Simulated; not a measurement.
Write a Python script for the program, Python API that makes a comparison of functionals at one structure of SrPb3, space group P4/mmm. Use (first run): LDA, PAW, cutoff 380 eV, 3×3×3 k-points, cold smearing of 0.2 eV. The script varies functional: lda, pbesol, blyp.

```xyz
4
Lattice="4.9650 0.0000 0.0000 0.0000 4.9650 0.0000 0.0000 0.0000 5.0240" Properties=species:S:1:pos:R:3 pbc="T T T"
Sr    0.0000    0.0000    0.0000
Pb    2.4825    2.4825    0.0000
Pb    0.0000    2.4825    2.5120
Pb    2.4825    0.0000    2.5120
```

`srpb3.py`
```python
# -*- coding: utf-8 -*-
"""Functional comparison for SrPb3 (totals differ with the potentials too)."""

import warnings

import dft as az
import pandas as pd

CUTOFF_EV = 380
K_DENSITY = 1.9
SIGMA = 0.2
MIXING_BETA = 0.4


def main():
    warnings.simplefilter("ignore", az.DeckWarning)

    lattice = az.Lattice.of(
        (4.965, 0.0, 0.0),
        (0.0, 4.965, 0.0),
        (0.0, 0.0, 5.024),
    )
    sites = [
        ("Sr", (0.0, 0.0, 0.0)),
        ("Pb", (0.5, 0.5, 0.0)),
        ("Pb", (0.0, 0.5, 0.5)),
        ("Pb", (0.5, 0.0, 0.5)),
    ]
    srpb3 = az.Crystal(lattice=lattice)
    for symbol, position in sites:
        srpb3 = srpb3.atom(symbol, position)

    base = (
        srpb3.calculation()
        .pseudopotentials("paw")
        .basis(CUTOFF_EV, xc_grid=3)
        .kpoints(density=K_DENSITY)
        .occupations(az.OccupationsMethod.COLD, width=SIGMA)
        .mixing("anderson", ndim=6, beta=MIXING_BETA)
        .scf(lower_state_search="standard")
        .stress()
    )

    rows = []
    for value in ["lda", "pbesol", "blyp"]:
        report = base.functional(value).run(threads=1, backend="cpu").report
        rows.append((value, report["free_energy_ev"] / len(report["lattice"]["sites"]), report["n_iterations"], sum(report["stress_gpa"][i][i] for i in range(3)) / 3, report["n_kpoints"]))

    table = pd.DataFrame(rows, columns=["functional", "F/atom (eV)", "iterations", "P (GPa)", "k-points"])
    print(table.round(5).to_string(index=False))


if __name__ == "__main__":
    main()
```

```console
$ python srpb3.py
functional  F/atom (eV)  iterations  P (GPa)  k-points
       lda  -9563.26010           7 -3.98507         6
    pbesol  -9689.65109           6 -2.42851         6
      blyp  -9840.45853           7  3.03821         6
```

Notes:
- The cutoff lies under the one recommended for these potentials.
- Under the recommended cutoff a pressure can be off by several GPa, even in sign.
- BLYP can be off by several per cent in the lattices of metals, and by several GPa in the pressure at a fixed cell.
- For a metal this k-point mesh is coarse: on a finer one energies can move by several to tens of meV an atom and pressures by half a GPa or more, differences at one mesh by less.
- Within a few hundredths of an angstrom the cell has the higher group Pm-3m; the lower one is a small distortion.
- Pressure is positive in compression.
- Spin-orbit coupling, which matters for elements this heavy, is left out.
- The starting cell is as deposited in a crystallographic database; the results hold for this polymorph, which needn't be the stable one.
- Total energies of different functionals can't be compared; pressures, moments and gaps at this one structure can.
- The script silences the warnings on its input, which a real study should read.
- It ran for 5.8 s on 1 thread of Arm Neoverse V1, on a shared host, peak memory 0.46 GiB.
